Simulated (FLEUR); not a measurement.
RbAu:

```xyz
2
Lattice="4.0980 0.0000 0.0000 0.0000 4.0980 0.0000 0.0000 0.0000 4.0980" Properties=species:S:1:pos:R:3 pbc="T T T"
Au    0.0019    0.0037   -0.0042
Rb    2.0444    2.0572    2.0105
```

The cell isn't the ideal one: atoms moved at random, drawn with an rms of 0.05 Å.

Base run:

- Program: FLEUR MaX-R8.1 (later development tree)
- Functional: PBEsol
- Potentials or basis: all-electron
- Basis: FLAPW
- Kmax: 4.1 1/bohr
- k mesh: 7 × 7 × 7
- Occupations: fermi-dirac, width 0.05 eV
- Spin: no spin polarisation

Its results: band gap on the k mesh 1.05 eV, indirect (least direct gap 2.32 eV); largest force 0.033 eV/Å.

Question: The run is repeated on the same cell with these changes: functional from PBEsol to PBE. What comes out?

Answer: Band gap on the k mesh 1.11 eV, indirect (least direct gap 2.35 eV); largest force 0.040 eV/Å.

Caveats: spin-orbit coupling is left out, which moves the levels of the heavy elements; an odd mesh through Γ misses points on the zone boundary, where band edges often lie.

Wall times with 2 atoms in the input: PBEsol single point, 15 min on one thread of AMD EPYC 9R45 (Zen 5); PBE single point, 43 min on one thread of Arm Neoverse N1. Launch command: `inpgen -f crystal.txt -profile fastHighL; fleur_MPI`. This isn't a like-for-like benchmark. The hosts were shared, so the times are rough.
